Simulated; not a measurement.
The calculation used DFT PBE, scalar-relativistic, plane waves, PAW. All cells share a 420 eV cutoff and Γ-centred k meshes spaced at most about 0.3 Å⁻¹ (about 0.25 or finer for metals, 2π included). No spin polarisation.

These are static total energies at zero pressure.

Question: Which of these relaxed structures of CuI is the lowest in energy?
A.

```cif
data_structure
_symmetry_space_group_name_H-M 'Pm-3m'
_symmetry_Int_Tables_number 221
_cell_length_a 5.5159
_cell_length_b 5.5159
_cell_length_c 5.5159
_cell_angle_alpha 90.000
_cell_angle_beta 90.000
_cell_angle_gamma 90.000
_cell_volume 167.82
loop_
_atom_site_label
_atom_site_type_symbol
_atom_site_symmetry_multiplicity
_atom_site_Wyckoff_symbol
_atom_site_fract_x
_atom_site_fract_y
_atom_site_fract_z
_atom_site_occupancy
Cu1 Cu 3 d 0.00000 0.50000 0.00000 1
I1 I 3 c 0.50000 0.00000 0.50000 1
```

B.

```cif
data_structure
_symmetry_space_group_name_H-M 'Pm-3m'
_symmetry_Int_Tables_number 221
_cell_length_a 3.6526
_cell_length_b 3.6526
_cell_length_c 3.6526
_cell_angle_alpha 90.000
_cell_angle_beta 90.000
_cell_angle_gamma 90.000
_cell_volume 48.73
loop_
_atom_site_label
_atom_site_type_symbol
_atom_site_symmetry_multiplicity
_atom_site_Wyckoff_symbol
_atom_site_fract_x
_atom_site_fract_y
_atom_site_fract_z
_atom_site_occupancy
Cu1 Cu 1 b 0.50000 0.50000 0.50000 1
I1 I 1 a 0.00000 0.00000 0.00000 1
```

C.

```cif
data_structure
_symmetry_space_group_name_H-M 'R-3m:H'
_symmetry_Int_Tables_number 166
_cell_length_a 4.4556
_cell_length_b 4.4556
_cell_length_c 20.5404
_cell_angle_alpha 90.000
_cell_angle_beta 90.000
_cell_angle_gamma 120.000
_cell_volume 353.14
loop_
_atom_site_label
_atom_site_type_symbol
_atom_site_symmetry_multiplicity
_atom_site_Wyckoff_symbol
_atom_site_fract_x
_atom_site_fract_y
_atom_site_fract_z
_atom_site_occupancy
Cu1 Cu 6 c 0.33333 0.66667 0.78995 1
I1 I 3 a 0.00000 0.00000 0.00000 1
I2 I 3 b 0.66667 0.33333 0.83333 1
```

Answer: C. The next of these, A, lies 150 meV/atom higher. Forms: C R-3m; A Pm-3m; B caesium chloride type, Pm-3m. Counting I atoms around Cu (those within 1.25 times the shortest such distance or 1.15 times the sum of covalent radii): C has Cu 4; A has Cu 4; B has Cu 8. Origin: A and B, invented; C, reached from a cell as deposited in COD. The lowest form computed isn't among them: it has space group P-3m1 (No. 164), 30.2 Å³/atom, is reached from a Materials Project cell and lies 256 meV/atom below the best shown. Even the lowest of the cells shown lies +0.11 eV/atom against the elements.

These runs have no spin–orbit coupling, which can matter for I. No Hubbard U is applied to the 3d shell of Cu. Cells relaxed within their symmetry can be saddle points. Some structure types and database cells were kept out of the candidates from the start, so a known form may be missing.
